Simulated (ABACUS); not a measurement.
The system is PtSe2 (Sudovikovite).

```
Pt Se
1.0
     3.72400    0.00000    0.00000
    -1.86200    3.22508    0.00000
     0.00000    0.00000    5.06200
Pt Se
1 2
Direct
  0.00000 0.00000 0.00000
  0.66667 0.33333 0.75000
  0.33333 0.66667 0.25000
```

* Program: ABACUS 3.10.1
* Task: relaxation of cell and atoms
* Functional: PBE
* Potentials or basis: unnamed-code NC PBE
* Cutoff: 1361 eV
* Density cutoff: 5442 eV
* Basis: TZDP LCAO (the cutoffs set its grid)
* k mesh: 7 × 7 × 5
* Occupations: fermi-dirac, width 0.05 eV
* Spin: no spin polarisation

At the start: pressure 8.1 GPa; volume 20.27 Å³/atom.

**Question.** Where does the relaxation end?

**Answer.** Over 17 steps the energy falls by 34.6 meV/atom and the volume is 24.39 Å³/atom (+20.4 %); space group P-3m1 (No. 164, to 0.05 Å).

The path:
```tsv
step	energy change (eV)	largest force (eV/Å)	pressure (GPa)	volume (Å³)
1	0.0000	0.7635	8.11	60.80
2	-0.0510	0.4415	5.27	61.69
3	-0.0890	0.0674	0.80	63.37
4	-0.0898	0.1053	0.38	63.60
5	-0.0908	0.1192	0.04	63.86
6	-0.0920	0.1017	-0.26	64.22
7	-0.0928	0.0500	-0.24	64.47
8	-0.0931	0.0071	-0.05	64.51
9	-0.0932	0.0130	0.09	64.49
10	-0.0936	0.0344	0.27	64.50
11	-0.0941	0.0599	0.49	64.61
12	-0.0955	0.0742	0.67	64.96
13	-0.0972	0.0617	0.68	65.85
14	-0.0997	0.0311	0.45	67.59
15	-0.1017	0.0111	0.24	69.81
16	-0.1035	0.0564	0.42	74.15
17	-0.1037	0.0085	0.13	73.17
```

Final structure:
```xyz
3
Lattice="3.7597 0.0000 0.0000 -1.8798 3.2560 0.0000 0.0000 0.0000 5.9777" Properties=species:S:1:pos:R:3 pbc="T T T"
Pt    0.0000    0.0000    0.0000
Se    1.8798    1.0853    4.6643
Se    0.0000    2.1706    1.3134
```

Caveat: the atomic orbitals were generated for these runs and aren't a published set; the volume moved by over 15 %; this functional lacks dispersion, which binds the layers, so the pressure and a relaxed spacing across them are unreliable, and here the layers came unbound; the volume moved by +20 % from the deposited cell, more than functionals usually miss; the basis of atomic orbitals isn't converged, which shifts pressures, moduli and gaps.

Run time: the PBE cell relaxation behind this (3 atoms in its input) took 2.8 min on 4 MPI ranks of Intel Xeon Platinum 8488C (Sapphire Rapids). The host was shared with other jobs, which can slow a run.
